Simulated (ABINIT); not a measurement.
A run of ABINIT 10.8.3 (patched build) is set up as follows.

File run.abi:

```
# Datasets: one volume each
ndtset 7
getwfk -1
scalecart1 3*0.9795861087
scalecart2 3*0.9864848297
scalecart3 3*0.9932883884
scalecart4 3*1.0000000000
scalecart5 3*1.0066227096
scalecart6 3*1.0131594038
scalecart7 3*1.0196128224

# Pseudopotentials
pp_dirpath "./"
pseudos "Zr.GGA_PBE-JTH.xml, S.GGA_PBE-JTH.xml"

# Structure
acell 3*1.0 Angstrom
rprim
     0.0000000000     2.6250000000     2.6250000000
     2.6250000000     0.0000000000     2.6250000000
     2.6250000000     2.6250000000     0.0000000000
ntypat 2
znucl 40 16
natom 2
typat 1 2
xred
     0.0000000000     0.0000000000     0.0000000000
     0.5000000000     0.5000000000     0.5000000000

# Plane-wave basis
ecut 20.0
pawecutdg 40.0

# k points
kptopt 1
ngkpt 9 9 9
nshiftk 1
shiftk 0.0 0.0 0.0

# Exchange and correlation
ixc -106131

# Bands and occupations
nband 13
occopt 3
tsmear 0.00183747

# SCF cycle
nstep 100
tolvrs 1.0e-9

# Output
iomode 3
prtwf 1
prtden 0
prteig 0
prtebands 0
```

Potentials or basis: JTH PAW PBE v2.0.

The run is started by

```bash
$ abinit run.abi > log 2>&1
```

Problem. What does it give for the equilibrium volume?

Solution. 18.89 Å³/atom.

Problem. Estimate the bulk modulus.

Solution. 115 GPa.

Problem. Predict the pressure derivative of the bulk modulus.

Solution. 4.4.

Energy against volume, from the lowest point:
| volume (Å³/atom) | energy (meV/atom) |
| --- | --- |
| 17.003 | 81.86 |
| 17.364 | 51.46 |
| 17.726 | 28.82 |
| 18.088 | 13.15 |
| 18.450 | 3.77 |
| 18.811 | 0.00 |
| 19.173 | 1.39 |

Caveat: pressures at fixed basis lie under the slope of the energies; the PAW data sets were made with another functional, which shifts forces and pressure a little. BLYP gives volumes clearly too large for solids.

Cost: the BLYP equation of state behind this (2 atoms in its input) took 80 s (wall time) on one thread of AMD EPYC 9R14 (Zen 4). The host was shared with other jobs.
